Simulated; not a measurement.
Space group I4/mcm (No. 140). a = 5.560 Å, b = 5.560 Å, c = 4.761 Å, α = 90.00°, β = 90.00°, γ = 90.00°
```csv
atom,site,symmetry,x,y,z
B,4a,422,0.0000,0.0000,0.2500
W,8h,m.2m,0.1699,0.6699,0.0000
```

Equation of state of this BW2 structure (not necessarily the ground state), with shape and atoms relaxed at each volume where symmetry leaves them free. It has no gap at any of these volumes. Level of theory: DFT r2SCAN, scalar-relativistic, plane waves, PAW.

Settings: cutoff 500 eV, Γ-centred mesh 10×10×10 on the computed 6-atom cell, Gaussian smearing of 0.10 eV; no spin polarisation.

```json
{"V (Å³/atom)": "11.527", "E − E(largest V) (meV/atom)": "9.53", "P (GPa)": "24.29"}
{"V (Å³/atom)": "11.895", "E − E(largest V) (meV/atom)": "-30.80", "P (GPa)": "11.20"}
{"V (Å³/atom)": "12.263", "E − E(largest V) (meV/atom)": "-43.31", "P (GPa)": "-0.02"}
{"V (Å³/atom)": "12.631", "E − E(largest V) (meV/atom)": "-31.92", "P (GPa)": "-9.65"}
{"V (Å³/atom)": "12.998", "E − E(largest V) (meV/atom)": "0.00", "P (GPa)": "-17.91"}
```

Fit a third-order Birch–Murnaghan equation to E(V).

V0 = 12.26 Å³/atom, B0 = 346 GPa, B0' = 4.1.

Spin-orbit coupling is left out, which matters for the bands of heavy elements.

Wall time of the runs with 6 atoms in the input, where recorded: r2SCAN fixed-volume relaxation (4 runs), 2.3 to 2.7 min each; r2SCAN cell relaxation, 3.2 min. They ran on one thread of Arm Neoverse V1. Each time covers all that its run computed. The hosts were shared, and the program was a development build.
